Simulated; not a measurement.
# ZnCu2 under changes of volume

One of the cells (12.129 Å³/atom); the others are scaled copies at fixed shape and fractional positions:

```
Zn Cu
1.0
     2.58383    0.00000    0.00000
    -1.29191    2.23766    0.00000
     0.00000    0.00000    6.29337
Zn Cu
1 2
Direct
  0.00000 0.00000 0.00000
  0.66667 0.33333 0.33786
  0.33333 0.66667 0.66214
```

The cell comes from a database or a generator and needn't be the stable form of this composition.

- Program: an electronic-structure code
- Functional: PBE
- Potentials or basis: built-in PAW
- Cutoff: 420 eV (not typed: the program's choice for these potentials)
- k mesh: 12 × 12 × 4
- Occupations: fermi-dirac, width 0.05 eV
- Spin: no spin polarisation

```csv
volume (Å³/atom),energy over the lowest point (meV/atom),pressure (GPa),largest force (eV/Å)
11.401,63.18,17.3,0.111
11.644,40.16,13.2,0.087
11.886,22.93,9.6,0.065
12.129,10.87,6.4,0.044
12.371,?,?,?
12.614,0.00,1.0,0.009
12.857,0.27,-1.3,0.007
```

Task: What does the run at 12.371 Å³/atom give?

Result: Energy over the lowest point 3.38 meV/atom; pressure 3.5 GPa; largest force 0.026 eV/Å.

Worked out: A Birch-Murnaghan fit of order 3 (a polynomial in V^(-2/3)) to the other rows has its minimum at 12.72 Å³/atom with B0 = V·E''(V) = 120 GPa and B' = 5.0 at fixed shape and positions, which overstates the stiffness. It gives 3.39 meV/atom at 12.371 Å³/atom, against the run's 3.38, and -dE/dV = 3.5 GPa, against 3.5.

Energies are extrapolated to zero smearing.

Timing: 7 timed runs behind this (PBE single point; inputs of 3 atoms) took 2.1 to 3.3 s of wall time each (median 2.2 s), on 2 threads of Arm Neoverse V1. Launch command: `dft run input.yaml --threads 2 --pin off --max-ram 5120MiB --backend cpu --events-out ev --progress --plain --runs-dir out`. The hosts were shared with other jobs. The program was a development build.
